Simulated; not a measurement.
A run of the program:

File input:

```
crystal:
  lattice:
    - [3.593, 0.0, 0.0]
    - [0.0, 3.593, 0.0]
    - [0.0, 0.0, 3.593]
  atoms:
    - { symbol: Ni, position: [0.5, 0.5, 0.0], spin: 1.0 }
    - { symbol: Ni, position: [0.5, 0.0, 0.5], spin: 1.0 }
    - { symbol: Ni, position: [0.0, 0.5, 0.5], spin: 1.0 }
    - { symbol: Mn, position: [0.0, 0.0, 0.0], spin: 4.0 }
hamiltonian:
  xc: pbe0
  pseudopotentials: { kind: paw }
magnetization:
  spin_polarized: true
kpoints:
  mp_grid: { grid: [4, 4, 4] }
scf:
  occupations: { method: fermi_dirac, width: 0.05 }
output:
  forces: true
  stress: true
  eigenvalues: true
```

Hardware: 1 × NVIDIA H100 80GB HBM3 with 2 threads of AMD EPYC 7R13 Processor (Zen 3) (shared host).

Problem. How long does it take, and how much memory?

Solution. It took 48 s on 1 × NVIDIA H100 80GB HBM3 with 2 threads of AMD EPYC 7R13 Processor (Zen 3), on a shared host, peak memory 1.8 GiB. Counts: scf iterations 115, plane waves 925, k points 10, bands 46.
